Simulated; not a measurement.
**Does relaxation matter for the field gradients of LaNbO4?**

Start: a structure deposited in the COD, atoms as given.

Space group I4_1/a:1 (No. 88); a = 5.4001, c = 11.6661 Å.

```
site  Wyckoff  site symmetry       x       y       z
  La       4b           -4..  0.0000  0.0000  0.5000
  Nb       4a           -4..  0.0000  0.0000  0.0000
   O      16f              1  0.2441  0.1599  0.0850
```

One atom of each set is listed; the run and its k-mesh use a cell of 12 atoms with edges of 6.97, 6.97, 6.97 Å.

The numbers come from a DFT calculation (PBE, plane waves and PAW, scalar-relativistic, 420 eV cutoff, Γ-centred 5×5×5 k-points, Fermi–Dirac smearing 0.02 eV).

The largest force at the start is 0.38 eV/Å. Relaxing the ions at fixed cell moves them by 0.012 Å at most (atom 8, O) and 0.010 Å rms. End positions:

La (0.0000, 0.0000, 0.5000)
Nb (0.0000, 0.0000, 0.0000)
O (0.2449, 0.1606, 0.0859)

| site | moved (Å) | first shell before | first shell after | V_zz before (10²¹ V/m²) | η before |
| --- | --- | --- | --- | --- | --- |
| La | 0.000 | 8 O at 2.50–2.52 Å | 8 O at 2.50–2.51 Å | -4.99 | 0.00 |
| Nb | 0.000 | 4 O at 1.86 Å | 4 O at 1.87 Å | 7.37 | 0.00 |
| O | 0.012 | 1 Nb at 1.86 Å | 1 Nb at 1.87 Å | 1.25 | 0.48 |

Q: How do the gradients change?

A: 

| site | V_zz after | η after | change of V_zz |
| --- | --- | --- | --- |
| La | -5.49 | 0.00 | -0.50 |
| Nb | 6.86 | 0.00 | -0.51 |
| O | 1.34 | 0.41 | +0.09 |

The largest change of V_zz is on Nb, from 7.37 to 6.86. In per cent, |V_zz| changes by +10 on La, -7 on Nb, +7 on O (all sites that start above 0.5).

Without spin–orbit coupling (the program notes it for La and Nb) the gradients can shift by some per cent, and by up to a factor of two, as the program warns.

Time and hardware: of two timed runs behind this (inputs of 12 atoms), the shorter took 9 s of wall time and the longer 19 s, on one thread of AMD EPYC 9R45 (Zen 5). Launch command: `dft run input.yaml --threads 1 --pin off --max-ram 2560MiB --backend cpu --events-out ev --progress --plain --runs-dir out`. The hosts were shared, so the times are rough. The program was a development build.
